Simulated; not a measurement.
# TePt (R-3m): settings compared

Aim: see how the results for TePt move with the level of theory and the settings. Levels: PBE, LDA. Tasks: phonons, single point, equation of state.

Program: an electronic-structure code. These are calculated values, not measurements. Logs are shortened: lines on timing, memory, paths and dates and some standing lists are left out, and cuts for length are marked.

### 1 The structure

It takes space group R-3m (No. 166, trigonal). Conventional cell: a = 3.963 Å, b = 3.963 Å, c = 19.983 Å, α = 90.00°, β = 90.00°, γ = 120.00°. Around Pt (site symmetry 3m) lie 3 Te at 2.59 Å and 3 Pt at 2.72 Å. Te (site symmetry 3m) has 3 Pt at 2.59 Å as nearest neighbours.

### 2 Phonons, PBE

input.yaml

```yaml
crystal:
  lattice:
    - [1.9815661262, 1.1440577364, 6.6610334788]
    - [-1.9815661262, 1.1440577364, 6.6610334788]
    - [0.0, -2.2881154728, 6.6610334788]
  atoms:
    - { symbol: Pt, position: [0.1296666667, 0.1296666667, 0.1296666667] }
    - { symbol: Pt, position: [0.8703333333, 0.8703333333, 0.8703333333] }
    - { symbol: Te, position: [0.402, 0.402, 0.402] }
    - { symbol: Te, position: [0.598, 0.598, 0.598] }
hamiltonian:
  xc: pbe
  pseudopotentials: { kind: paw }
kpoints:
  mp_grid: { grid: [8, 8, 8] }
scf:
  occupations: { method: fermi_dirac, width: 0.05 }
phonons:
  method: dfpt
```

Potentials or basis: built-in PAW.

Started as:

```
> dft run input.yaml --threads 2 --pin off --max-ram 5632MiB --backend cpu --events-out ev --progress --plain --runs-dir out
```

Output:

```text
Warning: RAYON_NUM_THREADS=2 ignored (pool sized by the plan → 2); use --threads N
Engine: dft, x86_64-unknown-linux-gnu
Pseudopotentials: kind: paw
Pseudopotential: Pt, paw, valence charge 18, recommended cutoff 420 eV (normal), Pt.paw
Pseudopotential: Te, paw, valence charge 16, recommended cutoff 420 eV (normal), Te.paw
Functional definition: PBE
  parameter kappa = 0.804
  parameter beta = 0.06672455060314922
  exchange = pbe_x(kappa = kappa, mu = beta*pi^2/3)
  correlation = pbe_c(beta = beta)
Crystal: 4 atoms, lattice volume = 90.604 Å³
Basis set: ecut = 420 eV, 1775 PW (Γ), exchange–correlation on 96×96×96 points (8 copies of the dense FFT grid, shifted against one another)
Bands: 41, of which v1, the nominal top of the filled ones, is band 34 counted from 1 (33 counted from 0)
Symmetry: 12 space group operations
k-points: 150 of 512 (irreducible under 2 space group operations, time reversal used)
Non-local potential: Pt, projectors of the file, l = 0: 3, l = 1: 2, l = 2: 2, l = 3: 1
Non-local potential: Te, projectors of the file, l = 0: 2, l = 1: 2, l = 2: 2, l = 3: 2
PAW form: soft (Blöchl's): semilocal exchange-correlation on the pseudo side does not see the compensation charge
PAW one-centre angular grid: Pt, 590 points (default); XC on 64 Gauss nodes
PAW one-centre angular grid: Te, 590 points (default); XC on 64 Gauss nodes
Initial density: superposition of atomic densities (neutral atoms: chi_scale 0, normalization atom), corrected by the library's trained network
Initial wavefunctions: pseudopotential atomic-orbital guess
Functional: x = pbe(κ = 0.804, μ = 0.2195149727645171), c = pbe(β = 0.06672455060314922)
SCF iter   1: F=—  HF=-39007.233383 eV  |F-HF|=—  |Δ(HF+E_count)|=         —  Δρ=4.29e-3  dr2=1.61e-2  ethr=1.77e-3  ⟨swp⟩=6.4  Hψ=24494  notcnv=0  defer=10
preconditioner: auto → LDOS  [metal: Δε(μ)=0.029 eV  Ē_g=8.809 eV  σ=0.050 eV  W_gap=0.14  n_scr=28 (ndim 8)  ℏωp=22.1 eV  f_vac=0.020  D(μ)=2.10/eV (n_scr^D=16)  β→1.0]
SCF iter   2: F=—  HF=-39007.234197 eV  |F-HF|=—  |Δ(HF+E_count)|=   8.14e-4  Δρ=2.16e-3  dr2=4.88e-3  ethr=2.36e-5  ⟨swp⟩=2.0  Hψ=12062  notcnv=0  defer=241
SCF iter   3: F=—  HF=-39007.232840 eV  |F-HF|=—  |Δ(HF+E_count)|=   1.36e-3  Δρ=5.88e-4  dr2=4.29e-4  ethr=7.17e-6  ⟨swp⟩=2.0  Hψ=10223  notcnv=0  defer=241
SCF iter   4: F=—  HF=-39007.232741 eV  |F-HF|=—  |Δ(HF+E_count)|=   9.89e-5  Δρ=1.45e-4  dr2=2.05e-5  ethr=6.31e-7  ⟨swp⟩=2.0  Hψ=9774  notcnv=0  defer=241
SCF iter   5: F=—  HF=-39007.232742 eV  |F-HF|=—  |Δ(HF+E_count)|=   1.12e-6  Δρ=4.34e-5  dr2=1.72e-6  ethr=3.01e-8  ⟨swp⟩=2.0  Hψ=8001  notcnv=0  defer=241
SCF iter   6: F=—  HF=-39007.232784 eV  |F-HF|=—  |Δ(HF+E_count)|=   4.20e-5  Δρ=1.05e-5  dr2=8.55e-8  ethr=2.52e-9  ⟨swp⟩=2.1  Hψ=8792  notcnv=0  defer=241
SCF iter   7: F=—  HF=-39007.232784 eV  |F-HF|=—  |Δ(HF+E_count)|=   3.30e-8  Δρ=3.65e-6  dr2=1.25e-8  ethr=1.26e-10  ⟨swp⟩=2.4  Hψ=10091  notcnv=0  defer=241
SCF iter   8: F=—  HF=-39007.232784 eV  |F-HF|=—  |Δ(HF+E_count)|=   1.66e-9  Δρ=8.13e-7  dr2=5.03e-10  ethr=1.83e-11  ⟨swp⟩=2.0  Hψ=8669  notcnv=0  defer=241
SCF iter   9: F=—  HF=-39007.232784 eV  |F-HF|=—  |Δ(HF+E_count)|=  4.58e-10  Δρ=1.82e-7  dr2=2.22e-11  ethr=1.00e-12  ⟨swp⟩=2.0  Hψ=8335  notcnv=0  defer=241
SCF iter  10: F=-39007.232784 eV  HF=-39007.232784 eV  |F-HF|=0.00e0  |Δ(HF+E_count)|=  1.46e-11  Δρ=3.33e-8  dr2=9.46e-13  ethr=1.00e-12  ⟨swp⟩=11.2  Hψ=30613  notcnv=0
SCF 1 converged in 10 iterations: F = -39007.232784 eV  dr2 = 9.46e-13
DFPT response loops at Γ: preconditioner auto → Kerker (q_TF=auto, 2.601 Å⁻¹) (partly filled bands, converged f_vac=0.017); β = 1.00, the filter's whole step (`scf.mixing.beta` (0.50) is not read by the response loops under this deck's `scf.mixing.preconditioner`; to damp them name `kerker` or `kerker_dos`, under which they read `scf.mixing.beta`, and type it under 1.00, their step now; both keys bind the ground state too); Broyden in place of MSR1
SCF converged after 10 iterations
Free energy (F): -39007.232784 eV
Harris-Foulkes:  -39007.232784 eV  (|F-HF|=0.00e0)
Internal energy: -39007.215771 eV  (E = F + TS)
E sigma→0 (E₀):  -39007.224278 eV
Entropy (-TS):   -0.017014 eV (-4.253 meV/atom)
Fermi energy:    14.607271 eV
--- Per-component energies (eV) ---
  E_band       = -924.688342
  E_kinetic    = 1641.851555
  E_local      = -6983.830007  (includes V_loc(G=0)·N_el)
  E_nonlocal   = -221.454944
  E_hartree    = 3397.698396
  E_xc         = -774.312804
  E_vxc        = -816.931459  (∫ρ·V_xc dr)
  E_paw        = -28234.257218  (= ΣΔE_a)
  E_vpaw       = -1339.720274  (= ΣTr[D̂ρ^β])
  E_aug_tail   = -0.000030  (compensation charges beyond the density's cutoff)
  E_ewald      = -7832.910720
  E_smearing   = -0.017014  (= −TS)
  E_closure    = 0.000000  (closes the sum)
  Σ components = -39007.232784   (vs F -39007.232784, Δ=0.00e0)
--- Band table (eV; the first three rows and the last of 150) ---
  k-point 0: bands = ["-83.8264", "-83.8050", "-38.1813", "-38.1813", "-38.0518", "-38.0518", "-38.0055", "-37.9039", "-22.7785", "-22.7785", "-22.7748", "-22.7748", "-22.7524", "-22.7524", "-22.7498", "-22.7498", "-22.7438", "-22.7419", "1.2584", "2.8094", "7.7869", "9.0883", "9.0883", "9.7594", "9.7594", "10.1968", "11.5381", "11.5381", "12.5945", "12.5945", "12.8383", "15.2851", "15.2851", "15.4470", "15.8966", "17.4605", "17.4605", "19.2442", "20.6890", "20.9902", "20.9902"]
  k-point 1: bands = ["-83.8256", "-83.8057", "-38.1837", "-38.1814", "-38.0680", "-38.0498", "-37.9899", "-37.9044", "-22.7786", "-22.7781", "-22.7750", "-22.7743", "-22.7527", "-22.7525", "-22.7500", "-22.7494", "-22.7435", "-22.7415", "1.4188", "2.8648", "7.9493", "9.1228", "9.1634", "9.5510", "9.9620", "10.2575", "11.1607", "11.3055", "12.5681", "12.6139", "12.9065", "14.0169", "15.1956", "15.7214", "16.3328", "16.8502", "17.0414", "19.8833", "20.2555", "20.9025", "21.4078"]
  k-point 2: bands = ["-83.8236", "-83.8077", "-38.1891", "-38.1810", "-38.0933", "-38.0450", "-37.9654", "-37.9063", "-22.7787", "-22.7771", "-22.7756", "-22.7731", "-22.7536", "-22.7526", "-22.7504", "-22.7485", "-22.7426", "-22.7405", "1.8482", "3.0195", "8.2320", "8.7367", "9.2593", "9.7294", "10.2638", "10.4956", "10.8788", "11.0758", "12.3144", "12.4548", "12.7355", "12.9668", "14.0576", "14.9178", "15.8356", "16.2843", "17.8760", "19.0228", "19.9863", "21.3570", "22.2245"]
  k-point 149: bands = ["-83.8264", "-83.8050", "-38.1813", "-38.1813", "-38.0518", "-38.0518", "-38.0056", "-37.9039", "-22.7786", "-22.7786", "-22.7748", "-22.7748", "-22.7529", "-22.7529", "-22.7494", "-22.7494", "-22.7445", "-22.7412", "1.8356", "1.9491", "9.1150", "9.1155", "9.1155", "9.6982", "9.6982", "9.7566", "11.5527", "11.5527", "12.6111", "12.6111", "12.8891", "12.9775", "15.8517", "15.8517", "16.5562", "16.5562", "18.1264", "19.1976", "19.4097", "21.4159", "21.4159"]
--- Phonons (Γ-DFPT): 4 representative perturbations + reference, on 150 of 512 k-points (Σ response iterations 12) ---
  k mesh reduced under 2 symmetry operations, with k and −k counted as one. Each operation leaves every solved perturbation unchanged. A smaller set is not used because it would not reduce the number of displacements times k-points to solve
  ASR residual: 1.982e-4 → 0.000e0 eV/Å²; symmetrization residual: 9.538e-5 eV/Å²
  ASR residual per site (eV/Å²): 1.71e-4 1.71e-4 1.98e-4 1.98e-4
  Γ frequencies (cm⁻¹): 0.00 0.00 0.00 88.32 88.32 115.46 152.07 164.87 164.87 172.46 182.34 182.34
  non-analytic LO–TO correction: not included (Born effective charges unavailable; polar crystals: no LO–TO splitting at Γ)
```

It took 4 min on 2 threads of Intel Xeon at 2.70GHz, shared host; peak memory 1.9 GiB.

Results:

| Quantity | Value |
| --- | --- |
| Free energy | -39007.2328 eV |
| Band gap on the k mesh | none (metal or under the smearing width) |
| Highest phonon frequency at Γ | 182 cm⁻¹ |

Phonon frequencies in cm⁻¹ (negative: imaginary):
```csv
q point,frequencies
"(0.000, 0.000, 0.000)",0 0 0 88 88 115 152 165 165 172 182 182
```

The run has no spin-orbit coupling, so splittings on Pt, Te are missing.

(Continued in part 2 of 2.)
